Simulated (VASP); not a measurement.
# CaS (Oldhamite) (Fm-3m) in VASP: vibrations by perturbation theory with LDA

Aim: the vibrations by perturbation theory of CaS (Oldhamite) with LDA.

Everything below comes from runs of VASP 6.6.1. Logs are shortened: lines on timing, memory, paths and dates and some standing lists are left out, and cuts for length are marked.

### 1 The cell of the first run

The structure is cubic, space group Fm-3m (No. 225). The conventional cell has a = 5.619 Å, b = 5.619 Å, c = 5.619 Å, α = 90.00°, β = 90.00°, γ = 90.00°. Within 3.7 Å of Ca (site symmetry m-3m) lie 6 S at 2.81 Å. Within 3.7 Å of S (site symmetry m-3m) lie 6 Ca at 2.81 Å.

### 2 Vibrations by perturbation theory, LDA (phonons at volume x 1.030)

Input file INCAR:

```
PREC = Accurate
ENCUT = 500
EDIFF = 1E-8
ISMEAR = 0
SIGMA = 0.01
LREAL = False
LASPH = True
NELM = 120
ALGO = Normal
ISIF = 2
LWAVE = False
LCHARG = False
IBRION = 8
NSW = 1
LEPSILON = True
GGA_COMPAT = False
```

Input file KPOINTS:

```
Automatic mesh
0
Gamma
  8 8 8
```

Input file POSCAR:

```
CaS
1.0
    0.0000000000      2.8094292315      2.8094292315
    2.8094292315      0.0000000000      2.8094292315
    2.8094292315      2.8094292315      0.0000000000
Ca S
1 1
Direct
    0.0000000000      0.0000000000      0.0000000000
    0.5000000000      0.5000000000      0.5000000000
```

Potentials or basis: VASP PAW LDA potentials, release 64 (Ca_sv, S).

Started as:

```bash
cat potpaw_LDA.64/Ca_sv/POTCAR potpaw_LDA.64/S/POTCAR > POTCAR
mpirun -np 1 vasp_std > vasp.out
```

OUTCAR:

```text
PREC = Accurate
   ENCUT = 500
   EDIFF = 1E-8
   ISMEAR = 0
   LREAL = False
   LASPH = True
   NELM = 120
   ISIF = 2
   IBRION = 8
   NSW = 1
   LEPSILON = True

 ion  position               nearest neighbor table
   1  0.000  0.000  0.000-   2 2.81   2 2.81   2 2.81   2 2.81   2 2.81   2 2.81
   2  0.500  0.500  0.500-   1 2.81   1 2.81   1 2.81   1 2.81   1 2.81   1 2.81

  LATTYP: Found a face centered cubic cell.
 ALAT       =     5.6188584630

  Lattice vectors:

 A1 = (   0.0000000000,   2.8094292315,   2.8094292315)
 A2 = (   2.8094292315,   0.0000000000,   2.8094292315)
 A3 = (   2.8094292315,   2.8094292315,   0.0000000000)

Analysis of symmetry for initial positions (statically):
=====================================================================
 Subroutine PRICEL returns:
 Original cell was already a primitive cell.

 Routine SETGRP: Setting up the symmetry group for a
 face centered cubic supercell.

 Subroutine GETGRP returns: Found 48 space group operations
 (whereof 48 operations were pure point group operations)
 out of a pool of 48 trial point group operations.

The static configuration has the point symmetry O_h .

Analysis of symmetry for dynamics (positions and initial velocities):
=====================================================================
 Subroutine PRICEL returns:
 Original cell was already a primitive cell.

 Routine SETGRP: Setting up the symmetry group for a
 face centered cubic supercell.

 Subroutine GETGRP returns: Found 48 space group operations
 (whereof 48 operations were pure point group operations)
 out of a pool of 48 trial point group operations.

The dynamic configuration has the point symmetry O_h .

 Subroutine INISYM returns: Found 48 space group operations
 (whereof 48 operations are pure point group operations),
 and found     1 'primitive' translations

----------------------------------------------------------------------------------------

                                     Primitive cell

  volume of cell :      44.3490

  direct lattice vectors                    reciprocal lattice vectors
     0.000000000  2.809429231  2.809429231    -0.177972093  0.177972093  0.177972093
     2.809429231  0.000000000  2.809429231     0.177972093 -0.177972093  0.177972093
     2.809429231  2.809429231  0.000000000     0.177972093  0.177972093 -0.177972093

  length of vectors
     3.973132922  3.973132922  3.973132922     0.308256707  0.308256707  0.308256707

  position of ions in fractional coordinates (direct lattice)
     0.000000000  0.000000000  0.000000000
     0.500000000  0.500000000  0.500000000

  ion indices of the primitive-cell ions
   primitive index   ion index
                 1           1
                 2           2

----------------------------------------------------------------------------------------

 KPOINTS: Automatic mesh

Automatic generation of k-mesh.
 Grid dimensions read from file:
 generate k-points for:    8    8    8

 Generating k-lattice:

[... 508 lines left out ...]
 ------------------------------------------------------

 Free energy of the ion-electron system (eV)
  ---------------------------------------------------
  ---------------------------------------------------
  free energy    TOTEN  =        -0.57135361 eV

  energy without entropy =       -0.57135361

------------------------ aborting loop because EDIFF is reached ----------------------------------------

--------------------------------------- Ionic step        2  -------------------------------------------

------------------------ aborting loop because EDIFF is reached ----------------------------------------

--------------------------------------- Ionic step        3  -------------------------------------------

------------------------ aborting loop because EDIFF is reached ----------------------------------------

 PIEZOELECTRIC TENSOR FIELD DIRECTION 3  (e Angst)
 -----------------------------------------------------------------------------
     0.00013  0.00000  0.00000           (  0.00000  0.00000  0.00000)
     0.00000  0.00013  0.00000           (  0.00000  0.00000  0.00000)
     0.00000  0.00000 -0.00221           (  0.00000  0.00000  0.00003)

 PIEZOELECTRIC TENSOR FIELD DIRECTION 3  (C/m^2)
 -----------------------------------------------------------------------------
     0.00005  0.00000  0.00000
     0.00000  0.00005  0.00000
     0.00000  0.00000 -0.00080

--------------------------------------- Ionic step        4  -------------------------------------------

------------------------ aborting loop because EDIFF is reached ----------------------------------------

[... ionic steps 5 to 6 ...]

--------------------------------------- Ionic step        7  -------------------------------------------

 Free energy of the ion-electron system (eV)
  ---------------------------------------------------
  ---------------------------------------------------
  free energy    TOTEN  =        -0.10792207 eV

  energy without entropy =       -0.10792207

------------------------ aborting loop because EDIFF is reached ----------------------------------------

 INTERNAL STRAIN TENSOR  FOR ION    2  DIRECTION 1   (eV/Angst):
 -----------------------------------------------------------------------------
    -0.00496  0.00000  0.00000
     0.00000  0.00200 -0.00000
    -0.00000 -0.00000  0.00200

 MACROSCOPIC STATIC DIELECTRIC TENSOR (including local field effects in DFT)
 ------------------------------------------------------
           5.336081     0.000000     0.000000
          -0.000000     5.336081     0.000000
          -0.000000    -0.000000     5.336081
 ------------------------------------------------------

 PIEZOELECTRIC TENSOR (including local field effects)  for field in x, y, z        (e  Angst)
          XX          YY          ZZ          XY          YZ          ZX
  --------------------------------------------------------------------------------
  x     0.00000     0.00000     0.00000     0.00000     0.00000     0.00000
  y     0.00000     0.00000     0.00000     0.00000     0.00000     0.00000
  z     0.00000     0.00000     0.00000     0.00000     0.00000     0.00000

 PIEZOELECTRIC TENSOR (including local field effects)  for field in x, y, z        (C/m^2)
          XX          YY          ZZ          XY          YZ          ZX
  --------------------------------------------------------------------------------
  x     0.00000     0.00000     0.00000     0.00000     0.00000     0.00000
  y     0.00000     0.00000     0.00000     0.00000     0.00000     0.00000
  z     0.00000     0.00000     0.00000     0.00000     0.00000     0.00000

 BORN EFFECTIVE CHARGES (including local field effects) (in |e|, cummulative output)
 ---------------------------------------------------------------------------------
 ion    1
    1     2.36269    -0.00000     0.00000
    2     0.00000     2.36269    -0.00000
    3    -0.00000    -0.00000     2.36269
 ion    2
    1    -2.36269     0.00000    -0.00000
    2    -0.00000    -2.36269     0.00000
    3     0.00000     0.00000    -2.36269

 INTERNAL STRAIN TENSOR FOR ION    2 for displacements in x,y,z  (eV/Angst):
          X           Y           Z          XY          YZ          ZX
  --------------------------------------------------------------------------------
  x     0.00000     0.00000     0.00000     0.00000     0.00000     0.00000
  y     0.00000     0.00000     0.00000     0.00000     0.00000     0.00000
  z     0.00000     0.00000     0.00000     0.00000     0.00000     0.00000

 SECOND DERIVATIVES (NOT SYMMETRIZED)
 ------------------------------------
               1X          1Y          1Z          2X          2Y          2Z
  1X    -3.466127    0.000000    0.000000    3.466127    0.000000    0.000000
  1Y     0.000000   -3.466127    0.000000    0.000000    3.466127    0.000000
  1Z     0.000000    0.000000   -3.466127    0.000000    0.000000    3.466127
  2X     3.453210    0.000000    0.000000   -3.453210    0.000000    0.000000
  2Y     0.000000    3.453210    0.000000    0.000000   -3.453210    0.000000
  2Z     0.000000    0.000000    3.453210    0.000000    0.000000   -3.453210

 Eigenvectors and eigenvalues of the dynamical matrix
 ----------------------------------------------------

   1 f  =    6.888867 THz    43.284030 2PiTHz  229.787881 cm-1    28.490053 meV
             X         Y         Z           dx          dy          dz
      0.000000  0.000000  0.000000     0.000000    0.000000   -0.667379
      2.809429  2.809429  2.809429     0.000000    0.000000    0.744719
[... 21 lines left out ...]
   6 f/i=    0.006392 THz     0.040160 2PiTHz    0.213201 cm-1     0.026434 meV
             X         Y         Z           dx          dy          dz
      0.000000  0.000000  0.000000     0.738014    0.070803    0.070197
      2.809429  2.809429  2.809429     0.661371    0.063450    0.062907

--------------------------------------------------------------------------------------------------------

 MACROSCOPIC STATIC DIELECTRIC TENSOR IONIC CONTRIBUTION
 ------------------------------------------------------
           6.583571     0.000000    -0.000000
           0.000000     6.583571    -0.000000
          -0.000000    -0.000000     6.583571
 ------------------------------------------------------

 ELASTIC MODULI CONTR FROM IONIC RELAXATION (kBar)
 Direction    XX          YY          ZZ          XY          YZ          ZX
 --------------------------------------------------------------------------------
 XX           0.0000      0.0000      0.0000      0.0000      0.0000      0.0000
 YY           0.0000      0.0000      0.0000      0.0000      0.0000      0.0000
 ZZ           0.0000      0.0000      0.0000      0.0000      0.0000      0.0000
 XY           0.0000      0.0000      0.0000      0.0000      0.0000      0.0000
 YZ           0.0000      0.0000      0.0000      0.0000      0.0000      0.0000
 ZX           0.0000      0.0000      0.0000      0.0000      0.0000      0.0000
 --------------------------------------------------------------------------------

 PIEZOELECTRIC TENSOR IONIC CONTR  for field in x, y, z        (C/m^2)
          XX          YY          ZZ          XY          YZ          ZX
  --------------------------------------------------------------------------------
  x     0.00000     0.00000     0.00000     0.00000     0.00000     0.00000
  y     0.00000     0.00000     0.00000     0.00000     0.00000     0.00000
  z     0.00000     0.00000     0.00000     0.00000     0.00000     0.00000
```

Run time: 9.4 min. Hardware: 1 thread of Intel Xeon Platinum 8375C at 2.90GHz (Ice Lake), shared host; peak memory 0.23 GiB.

Results:

| Quantity | Value |
| --- | --- |
| Electronic dielectric tensor (diagonal) | 5.34 |
| Born charges (mean of the diagonal) | Ca +2.36; S -2.36 e |
| Highest phonon frequency at Γ, LO-TO splitting left out | 230 cm⁻¹ |

Phonon frequencies in cm⁻¹ (negative: imaginary):
```tsv
q point	frequencies
(0.000, 0.000, 0.000)	0 0 0 230 230 230
```

Electronic dielectric tensor:
```
5.34 0.00 0.00
0.00 5.34 0.00
0.00 0.00 5.34
```

Born effective charge tensors (e):
atom 1, Ca
```
2.36 0.00 0.00
0.00 2.36 0.00
0.00 0.00 2.36
```
atom 2, S
```
-2.36  0.00  0.00
 0.00 -2.36  0.00
 0.00  0.00 -2.36
```

Caveat: the cell differs from its parent crystal (phonons at volume x 1.030); the cell wasn't relaxed at this level first, which shifts response properties.
